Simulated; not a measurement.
# Mg2SnO4: the cell at several levels of theory, part 3 of 3

Plane waves.

### Step 4. PBEsol: cell and atoms

Start: the result of step 2.

input.yaml

```yaml
crystal:
  lattice:
    - [0.0, 4.3363853328, 4.3363853328]
    - [4.3363853328, 0.0, 4.3363853328]
    - [4.3363853328, 4.3363853328, 0.0]
  atoms:
    - { symbol: Mg, position: [0.625, 0.625, 0.125] }
    - { symbol: Mg, position: [0.625, 0.625, 0.625] }
    - { symbol: Mg, position: [0.125, 0.625, 0.625] }
    - { symbol: Mg, position: [0.625, 0.125, 0.625] }
    - { symbol: Sn, position: [0.25, 0.25, 0.25] }
    - { symbol: Sn, position: [0.0, 0.0, 0.0] }
    - { symbol: O, position: [0.3826647259, 0.8520058224, 0.3826647259] }
    - { symbol: O, position: [0.8520058224, 0.3826647259, 0.3826647259] }
    - { symbol: O, position: [0.3826647259, 0.3826647259, 0.3826647259] }
    - { symbol: O, position: [0.8673352741, 0.8673352741, 0.3979941776] }
    - { symbol: O, position: [0.3826647259, 0.3826647259, 0.8520058224] }
    - { symbol: O, position: [0.8673352741, 0.3979941776, 0.8673352741] }
    - { symbol: O, position: [0.3979941776, 0.8673352741, 0.8673352741] }
    - { symbol: O, position: [0.8673352741, 0.8673352741, 0.8673352741] }
kpoints:
  mp_grid: { grid: [6, 6, 6] }
hamiltonian:
  xc: pbesol
scf:
  occupations: { method: fermi_dirac, width: 0.02 }
relax:
  f_tol: 0.005
  cell: {}
```

Log:

```text
Engine: dft, x86_64-unknown-linux-gnu
Pseudopotentials: kind: paw
Pseudopotential: Mg, paw, valence charge 10, recommended cutoff 420 eV (normal), Mg.paw
Pseudopotential: Sn, paw, valence charge 14, recommended cutoff 420 eV (normal), Sn.paw
Pseudopotential: O, paw, valence charge 6, recommended cutoff 420 eV (normal), O.paw
Functional definition: PBEsol
  exchange = pbesol_x
  correlation = pbesol_c
Crystal: 14 atoms, lattice volume = 163.085 Å³
Basis set: ecut = 420 eV, 3143 PW (Γ), exchange–correlation on 90×90×90 points (8 copies of the dense FFT grid, shifted against one another)
Bands: 72, of which v1, the nominal top of the filled ones, is band 58 counted from 1 (57 counted from 0)
Symmetry: 48 space group operations
Space group: Fd-3m (ITA 227), of the structure as read, at distance tolerance 5.5e-5 Å
k-points: 16 of 216
Non-local potential: Mg, projectors of the file, l = 0: 3, l = 1: 2, l = 2: 1
Non-local potential: Sn, projectors of the file, l = 0: 2, l = 1: 2, l = 2: 2, l = 3: 2
Non-local potential: O, projectors of the file, l = 0: 2, l = 1: 2, l = 2: 1
PAW form: soft (Blöchl's): semilocal exchange-correlation on the pseudo side does not see the compensation charge
PAW frozen core: Mg, regenerated for the run's functional, and the local potential with it (the file was generated under x = pbe(κ = 0.804, μ = 0.2195149727645171), c = pbe(β = 0.06672455060314922))
PAW frozen core: Sn, regenerated for the run's functional, and the local potential with it (the file was generated under x = pbe(κ = 0.804, μ = 0.2195149727645171), c = pbe(β = 0.06672455060314922))
PAW frozen core: O, regenerated for the run's functional, and the local potential with it (the file was generated under x = pbe(κ = 0.804, μ = 0.2195149727645171), c = pbe(β = 0.06672455060314922))
PAW one-centre angular grid: Mg, 110 points (default); XC on 64 Gauss nodes
PAW one-centre angular grid: Sn, 590 points (default); XC on 64 Gauss nodes
PAW one-centre angular grid: O, 110 points (default); XC on 64 Gauss nodes
Initial density: superposition of atomic densities (neutral atoms: chi_scale 0, normalization atom), corrected by the library's trained network
Initial wavefunctions: pseudopotential atomic-orbital guess
Functional: x = pbesol(κ = 0.804, μ = 0.12345679012345678), c = pbesol(β = 0.046)
SCF iter   1: F=—  HF=-24046.234659 eV  |F-HF|=—  |Δ(HF+E_count)|=         —  Δρ=1.40e-2  dr2=2.61e-1  ethr=1.77e-3  ⟨swp⟩=6.3  Hψ=4964  notcnv=0  defer=22
preconditioner: auto → Resta (q_TF=auto, 2.578 Å⁻¹)  ε∞=3.3  [insulator: Δε(μ)=1.734 eV  Ē_g=17.524 eV  σ=0.020 eV  W_gap=1.00  n_scr=58 (ndim 8)  ℏωp=26.6 eV  f_vac=0.000  D(μ)=0.00/eV (n_scr^D=0)  ε∞_Penn≈3.3]
SCF iter   2: F=—  HF=-24046.168362 eV  |F-HF|=—  |Δ(HF+E_count)|=   6.63e-2  Δρ=4.27e-3  dr2=2.93e-2  ethr=2.25e-4  ⟨swp⟩=2.1  Hψ=1603  notcnv=0  defer=112
SCF iter   3: F=—  HF=-24046.162656 eV  |F-HF|=—  |Δ(HF+E_count)|=   5.71e-3  Δρ=9.58e-4  dr2=6.72e-4  ethr=2.53e-5  ⟨swp⟩=2.1  Hψ=1609  notcnv=0  defer=112
SCF iter   4: F=—  HF=-24046.162845 eV  |F-HF|=—  |Δ(HF+E_count)|=   1.89e-4  Δρ=3.26e-4  dr2=1.21e-4  ethr=5.79e-7  ⟨swp⟩=2.0  Hψ=1532  notcnv=0  defer=112
SCF iter   5: F=—  HF=-24046.162429 eV  |F-HF|=—  |Δ(HF+E_count)|=   4.16e-4  Δρ=2.82e-5  dr2=8.39e-7  ethr=1.04e-7  ⟨swp⟩=2.0  Hψ=1580  notcnv=0  defer=112
SCF iter   6: F=—  HF=-24046.163059 eV  |F-HF|=—  |Δ(HF+E_count)|=   6.30e-4  Δρ=6.50e-6  dr2=4.18e-8  ethr=8.62e-11  ⟨swp⟩=5.0  Hψ=4329  notcnv=0
SCF iter   7: F=-24046.163059 eV  HF=-24046.163059 eV  |F-HF|=1.92e-9  |Δ(HF+E_count)|=   2.90e-9  Δρ=1.59e-6  dr2=3.40e-9  ethr=3.61e-11  ⟨swp⟩=2.7  Hψ=3948  notcnv=0
SCF 1 converged in 7 iterations: F = -24046.163059 eV  dr2 = 3.40e-9
relax step   1: F+E_penalty+E_count = -24046.16305885 eV  Δ(F+E_penalty+E_count) = +0.000e0 eV  max|allowed force component| = 6.770e-2 eV/Å  Δτ_max = 0.0000 Å  P = -4.513 GPa  Ω = 163.085 Å³  (7 SCF iters, dr2 threshold 1.00e-7 eV, accepted)
Crystal: 14 atoms, lattice volume = 160.030 Å³
Basis set: ecut = 420 eV, 3119 PW (Γ), exchange–correlation on 90×90×90 points (8 copies of the dense FFT grid, shifted against one another)
Initial density: handed on by an earlier stage of this run
Initial wavefunctions: those handed on with the density
iter 1 solved again at ethr=1.37e-5 eV; its pass at ethr=3.10e-3 eV (dr2=1.59e-2 eV) is discarded
SCF iter   1: F=—  HF=-24046.237978 eV  |F-HF|=—  |Δ(HF+E_count)|=         —  Δρ=3.16e-3  dr2=1.65e-2  ethr=1.37e-5  ⟨swp⟩=3.2  Hψ=5296  notcnv=0
preconditioner: auto → Resta (q_TF=auto, 2.586 Å⁻¹)  ε∞=3.3  [insulator: Δε(μ)=2.005 eV  Ē_g=17.772 eV  σ=0.020 eV  W_gap=1.00  n_scr=58 (ndim 8)  ℏωp=26.9 eV  f_vac=0.000  D(μ)=0.00/eV (n_scr^D=0)  ε∞_Penn≈3.3]
SCF iter   2: F=—  HF=-24046.234359 eV  |F-HF|=—  |Δ(HF+E_count)|=   3.62e-3  Δρ=1.15e-3  dr2=2.78e-3  ethr=1.37e-5  ⟨swp⟩=2.0  Hψ=1600  notcnv=0
SCF iter   3: F=—  HF=-24046.234084 eV  |F-HF|=—  |Δ(HF+E_count)|=   2.75e-4  Δρ=3.05e-4  dr2=1.12e-4  ethr=2.40e-6  ⟨swp⟩=2.2  Hψ=1576  notcnv=0
SCF iter   4: F=—  HF=-24046.234330 eV  |F-HF|=—  |Δ(HF+E_count)|=   2.46e-4  Δρ=1.04e-4  dr2=1.30e-5  ethr=9.65e-8  ⟨swp⟩=2.0  Hψ=1762  notcnv=0
SCF iter   5: F=—  HF=-24046.234329 eV  |F-HF|=—  |Δ(HF+E_count)|=   1.48e-6  Δρ=4.23e-5  dr2=1.87e-6  ethr=1.12e-8  ⟨swp⟩=2.0  Hψ=1691  notcnv=0
SCF iter   6: F=-24046.234328 eV  HF=-24046.234328 eV  |F-HF|=4.54e-8  |Δ(HF+E_count)|=   4.33e-7  Δρ=7.82e-6  dr2=6.24e-8  ethr=1.21e-9  ⟨swp⟩=4.0  Hψ=3310  notcnv=0
SCF 2 converged in 6 iterations: F = -24046.234328 eV  dr2 = 6.24e-8
relax step   2: F+E_penalty+E_count = -24046.23432824 eV  Δ(F+E_penalty+E_count) = -7.127e-2 eV  max|allowed force component| = 5.344e-2 eV/Å  Δτ_max = 0.0039 Å  P = -1.476 GPa  Ω = 160.030 Å³  energy of the carried Pulay correction = +1.321e-2 eV  (6 SCF iters, dr2 threshold 1.40e-6 eV, accepted)
Crystal: 14 atoms, lattice volume = 158.300 Å³
iter 1 solved again at ethr=4.17e-6 eV; its pass at ethr=3.10e-3 eV (dr2=4.84e-3 eV) is discarded
SCF iter   1: F=—  HF=-24046.252643 eV  |F-HF|=—  |Δ(HF+E_count)|=         —  Δρ=1.51e-3  dr2=4.79e-3  ethr=4.17e-6  ⟨swp⟩=3.3  Hψ=4579  notcnv=0
preconditioner: auto → Resta (q_TF=auto, 2.591 Å⁻¹)  ε∞=3.3  [insulator: Δε(μ)=2.024 eV  Ē_g=17.839 eV  σ=0.020 eV  W_gap=1.00  n_scr=58 (ndim 8)  ℏωp=27.0 eV  f_vac=0.000  D(μ)=0.00/eV (n_scr^D=0)  ε∞_Penn≈3.3]
SCF iter   2: F=—  HF=-24046.251728 eV  |F-HF|=—  |Δ(HF+E_count)|=   9.15e-4  Δρ=6.75e-4  dr2=1.06e-3  ethr=4.13e-6  ⟨swp⟩=1.9  Hψ=1433  notcnv=0
SCF iter   3: F=—  HF=-24046.251864 eV  |F-HF|=—  |Δ(HF+E_count)|=   1.36e-4  Δρ=1.20e-4  dr2=2.48e-5  ethr=9.15e-7  ⟨swp⟩=2.0  Hψ=1494  notcnv=0
iter 4 did not close the SCF: its close was put off for the readings that it lacked (scf_convergence_deferred on its scf_iter line)
SCF iter   4: F=-24046.251867 eV  HF=-24046.251867 eV  |F-HF|=3.64e-7  |Δ(HF+E_count)|=   3.05e-6  Δρ=3.14e-5  dr2=1.23e-6  ethr=2.14e-8  ⟨swp⟩=2.9  Hψ=2157  notcnv=0
iter 5 did not close the SCF: its close was put off for the readings that it lacked (scf_convergence_deferred on its scf_iter line)
SCF iter   5: F=-24046.251867 eV  HF=-24046.251867 eV  |F-HF|=3.32e-8  |Δ(HF+E_count)|=   4.77e-7  Δρ=5.95e-6  dr2=4.40e-8  ethr=1.06e-9  ⟨swp⟩=2.1  Hψ=1680  notcnv=0
SCF iter   6: F=-24046.251867 eV  HF=-24046.251867 eV  |F-HF|=8.37e-10  |Δ(HF+E_count)|=   2.33e-8  Δρ=1.88e-6  dr2=3.19e-9  ethr=3.79e-11  ⟨swp⟩=2.0  Hψ=3680  notcnv=0
SCF 3 converged in 6 iterations: F = -24046.251867 eV  dr2 = 3.19e-9
relax step   3: F+E_penalty+E_count = -24046.25186748 eV  Δ(F+E_penalty+E_count) = -1.754e-2 eV  max|allowed force component| = 6.962e-3 eV/Å  Δτ_max = 0.0050 Å  P = +0.040 GPa  Ω = 158.300 Å³  energy of the carried Pulay correction = +2.081e-2 eV  (6 SCF iters, dr2 threshold 1.40e-6 eV, accepted)
[... 12 lines left out ...]
relax step   4: F+E_penalty+E_count = -24046.25179529 eV  Δ(F+E_penalty+E_count) = +7.218e-5 eV  max|allowed force component| = 8.927e-5 eV/Å  Δτ_max = 0.0004 Å  P = -0.000 GPa  Ω = 158.321 Å³  energy of the carried Pulay correction = +2.072e-2 eV  (6 SCF iters, dr2 threshold 3.03e-9 eV, accepted)
[... 10 lines left out ...]
relax step   5: F+E_penalty+E_count = -24046.23362285 eV  Δ(F+E_penalty+E_count) = +1.817e-2 eV  max|allowed force component| = 5.339e-4 eV/Å  Δτ_max = 0.0000 Å  P = -0.186 GPa  Ω = 158.321 Å³  stress off target by 1.86e-1 GPa  SCF on the basis re-selected at this cell (its energy is not comparable with the rows above)  (6 SCF iters)
[... 13 lines left out ...]
relax step   6: F+E_penalty+E_count = -24046.23458400 eV  Δ(F+E_penalty+E_count) = -9.612e-4 eV  max|allowed force component| = 8.581e-6 eV/Å  Δτ_max = 0.0003 Å  P = -0.003 GPa  Ω = 158.130 Å³  energy of the carried Pulay correction = +8.473e-4 eV  (6 SCF iters, dr2 threshold 8.68e-8 eV, accepted)
iter 1 solved again at ethr=1.68e-8 eV; its pass at ethr=3.10e-3 eV (dr2=1.95e-5 eV) is discarded
SCF iter   1: F=—  HF=-24046.233463 eV  |F-HF|=—  |Δ(HF+E_count)|=         —  Δρ=1.40e-5  dr2=4.56e-8  ethr=1.68e-8  ⟨swp⟩=4.1  Hψ=8693  notcnv=0
preconditioner: auto → Resta (q_TF=auto, 2.591 Å⁻¹)  ε∞=3.3  [insulator: Δε(μ)=2.010 eV  Ē_g=17.841 eV  σ=0.020 eV  W_gap=1.00  n_scr=58 (ndim 8)  ℏωp=27.1 eV  f_vac=0.000  D(μ)=0.00/eV (n_scr^D=0)  ε∞_Penn≈3.3]
SCF iter   2: F=—  HF=-24046.233492 eV  |F-HF|=—  |Δ(HF+E_count)|=   2.89e-5  Δρ=6.56e-6  dr2=8.66e-9  ethr=3.93e-11  ⟨swp⟩=2.2  Hψ=2095  notcnv=0
SCF iter   3: F=—  HF=-24046.233492 eV  |F-HF|=—  |Δ(HF+E_count)|=   1.52e-8  Δρ=1.27e-6  dr2=3.58e-10  ethr=7.46e-12  ⟨swp⟩=2.0  Hψ=1562  notcnv=0
iter 4 did not close the SCF: its close was put off for the readings that it lacked (scf_convergence_deferred on its scf_iter line)
SCF iter   4: F=-24046.233492 eV  HF=-24046.233492 eV  |F-HF|=1.09e-11  |Δ(HF+E_count)|=  7.97e-10  Δρ=4.92e-8  dr2=1.39e-12  ethr=1.00e-12  ⟨swp⟩=1.8  Hψ=1526  notcnv=0
iter 5 did not close the SCF: its close was put off for the readings that it lacked (scf_convergence_deferred on its scf_iter line)
SCF iter   5: F=-24046.233492 eV  HF=-24046.233492 eV  |F-HF|=3.64e-12  |Δ(HF+E_count)|=  3.64e-12  Δρ=9.07e-9  dr2=6.96e-14  ethr=1.00e-12  ⟨swp⟩=1.0  Hψ=1152  notcnv=0
iter 6 did not close the SCF: its close was put off for the readings that it lacked (scf_convergence_deferred on its scf_iter line)
SCF iter   6: F=-24046.233492 eV  HF=-24046.233492 eV  |F-HF|=0.00e0  |Δ(HF+E_count)|=    0.00e0  Δρ=2.49e-9  dr2=8.20e-15  ethr=1.00e-12  ⟨swp⟩=1.0  Hψ=1152  notcnv=0
iter 7 did not close the SCF: its close was put off for the readings that it lacked (scf_convergence_deferred on its scf_iter line)
SCF iter   7: F=-24046.233492 eV  HF=-24046.233492 eV  |F-HF|=3.64e-12  |Δ(HF+E_count)|=    0.00e0  Δρ=5.64e-10  dr2=4.86e-16  ethr=1.00e-12  ⟨swp⟩=1.0  Hψ=1152  notcnv=0
SCF iter   8: F=-24046.233492 eV  HF=-24046.233492 eV  |F-HF|=0.00e0  |Δ(HF+E_count)|=    0.00e0  Δρ=1.80e-10  dr2=3.65e-17  ethr=1.00e-12  ⟨swp⟩=1.6  Hψ=2505  notcnv=0
SCF 7 converged in 8 iterations: F = -24046.233492 eV  dr2 = 3.65e-17
relax step   7: F+E_penalty+E_count = -24046.23349235 eV  Δ(F+E_penalty+E_count) = +1.092e-3 eV  max|allowed force component| = 3.408e-5 eV/Å  Δτ_max = 0.0000 Å  P = -0.008 GPa  Ω = 158.130 Å³  stress off target by 7.89e-3 GPa  SCF on the basis re-selected at this cell (its energy is not comparable with the rows above)  (8 SCF iters)
basis re-selected at this cell: Δ(F+E_penalty+E_count) = +1.092e-3 eV, ΔP = -0.005 GPa vs the last step (what re-selecting the basis moved, of the pressure what is left beyond the Pulay correction that the steps carried, after the strain that the cell walked since its last selection, with what the two solves' SCF thresholds leave and, on support functions, any second-order correction that the steps lacked; it is no measure of the basis error at this ecutwfc). This SCF's stress stands 7.89e-3 GPa from its target on what of the cell is left free (relax.cell.stress_tol is 5.00e-2 GPa) and its largest allowed force component is 3.41e-5 eV/Å (relax.f_tol is 5.00e-3 eV/Å): within both
SCF converged after 8 iterations
Free energy (F): -24046.233492 eV
Harris-Foulkes:  -24046.233492 eV  (|F-HF|=0.00e0)
Internal energy: -24046.233492 eV  (E = F + TS)
E sigma→0 (E₀):  -24046.233492 eV
Fermi energy:    8.393493 eV
--- Per-component energies (eV) ---
  E_band       = -1392.835473
  E_kinetic    = 2093.181849
  E_local      = -9789.829587  (includes V_loc(G=0)·N_el)
  E_nonlocal   = 713.502874
  E_hartree    = 3906.109276
  E_xc         = -1457.940484
  E_vxc        = -1094.833362  (∫ρ·V_xc dr)
  E_paw        = -10491.277654  (= ΣΔE_a)
  E_vpaw       = -1127.095510  (= ΣTr[D̂ρ^β])
  E_aug_tail   = 0.019713  (compensation charges beyond the density's cutoff)
  E_ewald      = -9021.086910
  E_core_change = 1.087432  (= ΣΔE_core)
  E_smearing   = -0.000000  (= −TS)
  E_closure    = 0.000000  (closes the sum)
  Σ components = -24046.233492   (vs F -24046.233492, Δ=0.00e0)
--- Forces (eV/Å), atoms counted from 1 ---
  atom   1  Mg    -0.00000000    -0.00000000    -0.00000000
  atom   2  Mg    -0.00000000    -0.00000000    -0.00000000
  atom   3  Mg     0.00000000     0.00000000    -0.00000000
  atom   4  Mg    -0.00000000    -0.00000000    -0.00000000
  atom   5  Sn     0.00000000     0.00000000    -0.00000000
  atom   6  Sn    -0.00000000    -0.00000000    -0.00000000
  atom   7  O     -0.00003408     0.00003408    -0.00003408
  atom   8  O      0.00003408    -0.00003408    -0.00003408
  atom   9  O      0.00003408     0.00003408     0.00003408
  atom  10  O      0.00003408     0.00003408    -0.00003408
  atom  11  O     -0.00003408    -0.00003408     0.00003408
  atom  12  O      0.00003408    -0.00003408     0.00003408
  atom  13  O     -0.00003408     0.00003408     0.00003408
  atom  14  O     -0.00003408    -0.00003408    -0.00003408
  max |Σ_I F_I| component: 3.02e-17 eV/Å
--- Stress (GPa, compression-positive) ---
       -0.007890      -0.000000      -0.000000
       -0.000000      -0.007890      -0.000000
       -0.000000      -0.000000      -0.007890
  P = ⅓ Tr σ = -0.0079 GPa (-0.079 kbar)
--- Band table (eV; the first three rows and the last of 16) ---
  k-point 0: bands = ["-64.0762", "-64.0714", "-64.0714", "-64.0714", "-31.1004", "-31.0538", "-31.0538", "-31.0538", "-31.0217", "-31.0217", "-31.0148", "-31.0148", "-31.0148", "-31.0028", "-31.0028", "-31.0028", "-12.6641", "-12.6641", "-12.6641", "-12.6560", "-12.6560", "-12.6560", "-12.2180", "-12.2180", "-12.1912", "-12.1912", "-10.1163", "-9.1024", "-8.2192", "-8.2192", "-8.2192", "-8.0756", "-8.0756", "-8.0756", "0.4061", "1.0420", "2.9013", "2.9013", "2.9013", "4.2254", "4.2254", "5.0232", "5.0232", "5.0232", "6.2292", "6.2292", "6.2292", "6.3865", "6.3865", "6.3865", "6.9986", "6.9986", "7.0354", "7.0354", "7.0354", "7.3657", "7.3657", "7.3657", "9.3758", "11.3644", "13.6379", "13.6379", "13.6379", "15.1820", "15.1820", "15.1820", "16.3129", "18.3503", "18.3503", "19.1982", "20.1115", "20.1115"]
  k-point 1: bands = ["-64.0759", "-64.0717", "-64.0714", "-64.0714", "-31.0976", "-31.0544", "-31.0528", "-31.0528", "-31.0213", "-31.0213", "-31.0170", "-31.0149", "-31.0149", "-31.0041", "-31.0041", "-31.0028", "-12.6748", "-12.6645", "-12.6645", "-12.6552", "-12.6552", "-12.6514", "-12.2166", "-12.2166", "-12.1924", "-12.1924", "-10.0298", "-9.0987", "-8.3220", "-8.2123", "-8.2123", "-8.1126", "-8.0875", "-8.0875", "0.5788", "1.1617", "3.0264", "3.0264", "3.0720", "4.2914", "4.2914", "4.7568", "5.0154", "5.0154", "5.9282", "6.1417", "6.1417", "6.3058", "6.3058", "6.4267", "6.8456", "6.8456", "6.8571", "6.9886", "7.0163", "7.0163", "7.3384", "7.3384", "9.8773", "11.5599", "13.7691", "13.7691", "13.8185", "15.2478", "15.4779", "15.4779", "16.6894", "18.4672", "18.4672", "19.1125", "19.7773", "19.9809"]
  k-point 2: bands = ["-64.0754", "-64.0722", "-64.0714", "-64.0714", "-31.0913", "-31.0563", "-31.0509", "-31.0509", "-31.0215", "-31.0201", "-31.0201", "-31.0153", "-31.0153", "-31.0069", "-31.0069", "-31.0028", "-12.6913", "-12.6651", "-12.6651", "-12.6537", "-12.6537", "-12.6469", "-12.2133", "-12.2133", "-12.1955", "-12.1955", "-9.7952", "-9.1561", "-8.5069", "-8.2012", "-8.1919", "-8.1919", "-8.1180", "-8.1180", "1.0035", "1.3991", "3.3702", "3.3702", "3.5012", "4.2079", "4.2911", "4.2911", "5.0877", "5.0877", "5.3708", "5.9008", "5.9008", "5.9773", "6.1535", "6.1535", "6.5369", "6.5369", "6.5386", "6.8634", "7.0426", "7.0426", "7.2470", "7.2470", "10.7012", "11.7045", "14.0298", "14.0298", "14.3988", "15.5065", "16.1518", "16.1518", "17.5432", "18.1145", "18.6492", "18.6492", "19.4580", "19.6861"]
  k-point 15: bands = ["-64.0738", "-64.0738", "-64.0714", "-64.0714", "-31.0734", "-31.0734", "-31.0459", "-31.0459", "-31.0231", "-31.0231", "-31.0177", "-31.0177", "-31.0118", "-31.0118", "-31.0073", "-31.0073", "-12.6898", "-12.6898", "-12.6620", "-12.6620", "-12.6416", "-12.6416", "-12.2043", "-12.2043", "-12.2042", "-12.2042", "-9.2828", "-9.2828", "-8.6792", "-8.6792", "-8.1960", "-8.1960", "-8.0484", "-8.0484", "1.7900", "1.7900", "3.2369", "3.2369", "4.4327", "4.4327", "4.7085", "4.7085", "4.7296", "4.7296", "5.0631", "5.0631", "5.5399", "5.5399", "5.7750", "5.7750", "6.4655", "6.4655", "6.5946", "6.5946", "6.8493", "6.8493", "7.0024", "7.0024", "11.8430", "11.8430", "14.0691", "14.0691", "15.6962", "15.6962", "17.2333", "17.2333", "17.9794", "17.9794", "18.9651", "18.9651", "19.4501", "19.4501"]
--- Relaxed structure (5 steps of the walk, 5 accepted, 2 SCFs on fresh bases) ---
  F+E_penalty+E_count = -24046.23349235 eV   max|allowed force component| = 3.408e-5 eV/Å   (the final SCF, on the basis selected at the relaxed cell)
  cell:  # Å, volume = 158.1301 Å³
    - [-4.458450456793634e-34, 4.292017398175485, 4.292017398175485]
    - [4.292017398175485, -4.458450600773647e-34, 4.292017398175485]
    - [4.292017398175485, 4.292017398175485, -4.33106622796125e-34]
  atoms:
    - { symbol: Mg, position: [0.6249999999999999, 0.6249999999999999, 0.125] }
    - { symbol: Mg, position: [0.6249999999999999, 0.6249999999999999, 0.6249999999999999] }
    - { symbol: Mg, position: [0.125, 0.6249999999999999, 0.6249999999999998] }
    - { symbol: Mg, position: [0.6249999999999999, 0.125, 0.6249999999999998] }
    - { symbol: Sn, position: [0.25, 0.25, 0.25] }
    - { symbol: Sn, position: [1.5849761531678982e-20, 6.272933789298134e-20, -2.879745405051481e-20] }
    - { symbol: O, position: [0.38278295181682925, 0.8516511445495119, 0.3827829518168292] }
    - { symbol: O, position: [0.8516511445495119, 0.38278295181682925, 0.3827829518168292] }
    - { symbol: O, position: [0.38278295181682925, 0.38278295181682925, 0.38278295181682925] }
    - { symbol: O, position: [0.8672170481831706, 0.8672170481831706, 0.3983488554504885] }
    - { symbol: O, position: [0.38278295181682925, 0.38278295181682925, 0.8516511445495119] }
    - { symbol: O, position: [0.8672170481831706, 0.3983488554504885, 0.8672170481831705] }
    - { symbol: O, position: [0.3983488554504885, 0.8672170481831706, 0.8672170481831705] }
    - { symbol: O, position: [0.8672170481831706, 0.8672170481831706, 0.8672170481831706] }
```

Wall time 35 s (1 × NVIDIA H100 80GB HBM3 with 2 threads of AMD EPYC 7R13 (Zen 3), shared host); peak host memory 1.2 GiB.

Ionic steps:

| step | energy change (meV/atom) | largest force (eV/Å) | pressure (GPa) | volume (Å³/atom) |
| --- | --- | --- | --- | --- |
| 1 | 0.0 | 0.0677 | -4.51 | 11.649 |
| 2 | -5.1 | 0.0534 | -1.48 | 11.431 |
| 3 | -6.3 | 0.0070 | 0.04 | 11.307 |
| 4 | -6.3 | 0.0001 | 0.00 | 11.309 |
| 5 | -5.0 | 0.0005 | -0.19 | 11.309 |
| 6 | -5.1 | 0.0000 | 0.00 | 11.295 |
| 7 | -5.0 | 0.0000 | -0.01 | 11.295 |

Steps 5, 7 solve the same cell on a plane-wave basis chosen anew, so the energy can jump there without a move.

The table lists every geometry solved, with passes on a fresh basis, whose energies don't compare exactly with the rows above.

|  | before | after | change |
| --- | --- | --- | --- |
| a (Å) | 8.673 | 8.584 | -1.02 % |
| volume (Å³/atom) | 11.649 | 11.295 | -3.04 % |
| shortest distance (Å) | 1.993 | 1.974 | -0.93 % |
| space group | Fd-3m | Fd-3m | same |

### Step 5. The cells side by side

This closing draws on all 3 parts.

```
 level  a (Å)  volume (Å³/atom)  space group  SCF geometries
   PBE  8.673            11.649        Fd-3m               4
r2SCAN  8.572            11.247        Fd-3m               5
PBEsol  8.584            11.295        Fd-3m               7
```

From the start to the first minimum the volume moved by -0.2 %. r2SCAN gives the smallest cell and PBE the largest; they differ by 3.6 % in volume, a mean of 1.2 % in length.
